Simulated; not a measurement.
## BeSe: changes ranked by their effect on the gap on the k mesh

```yaml
crystal:
  lattice:
    - [0.00000, 2.53500, 2.53500]
    - [2.53500, 0.00000, 2.53500]
    - [2.53500, 2.53500, 0.00000]
  atoms:
    - { symbol: Be, position: [0.00000, 0.00000, 0.00000] }
    - { symbol: Se, position: [0.75000, 0.75000, 0.75000] }
```

Atoms are numbered in the order listed.

The geometry is COD entry 9008837, unchecked; take it as a test cell. It differs from other determinations.

The calculation used DFT, PBE, all-electron LAPW, scalar-relativistic.

Settings: a Γ-centred 10×10×10 k mesh, Fermi–Dirac smearing of 0.02 eV, basis error target 1 meV/atom, no spin polarisation.

Semilocal functionals give too small gaps.

In this reference run the gap on the k mesh is 2.54 eV. Each change below is made alone, on the same k mesh, with fractional coordinates held unless an atom is moved; x, y and z are the Cartesian axes.

Question: One change shifts the gap on the k mesh by +0.06 eV. Which?
A. volume scaled by 0.975
B. no relativity
C. z strained by -3 % at fixed volume
D. xy engineering shear strain of +1 %
E. functional r2scan
F. functional pbesol

Answer: B. The others give: functional pbesol, -0.15 eV; z strained by -3 % at fixed volume, -0.37 eV; functional r2scan, +0.47 eV; xy engineering shear strain of +1 %, -0.02 eV; volume scaled by 0.975, -0.06 eV.

Timing: 7 timed runs behind this (inputs of 2 atoms) took 4.8 to 42 s of wall time each (median 9.5 s), on one thread of Arm Neoverse V1 (where recorded). Launch command of the longest: `dft run input.yaml --threads 1 --pin off --max-ram 2048MiB --backend cpu --events-out ev --progress --plain --runs-dir out`. Some hosts were shared with other jobs. The program was a development build.
